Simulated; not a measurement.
# Notes on TiOs

```
Os Ti
1.0
     3.07993    0.00000    0.00000
     0.00000    3.07993    0.00000
     0.00000    0.00000    3.07993
Os Ti
1 1
Direct
  0.00000 0.00000 0.00000
  0.50000 0.50000 0.50000
```

Level: PBE, no spin polarisation; 420 eV; 11×11×11 Γ-centred mesh; fermi-dirac occupations (width 0.1 eV); the program, fixed geometry.

- Stress: The pressure is 3.5 GPa (compression positive), so with the atoms held at these fractions the cell would first expand.
- Formation energy: -0.70 eV an atom against the elements' usual phases (free molecules for gases, crystals otherwise, with no correction for O₂ or N₂), so it is bound against them; other compounds may still compete. Relaxing would lower it.
- At the Fermi level: It is a metal, with about 0.41 states/eV a cell as the mean within 0.25 eV of the Fermi level, mostly Ti d (46 %) and Os d (27 %).
- Charges: Bader charges in e: Ti +1.41, Os -1.41. In the mean Ti gives up most and Os takes most.

Origin: a database entry at a rescaled volume.

Cost: the run behind this (2 atoms in its input) took 16 s on one thread (processor not recorded). The program was a development build.
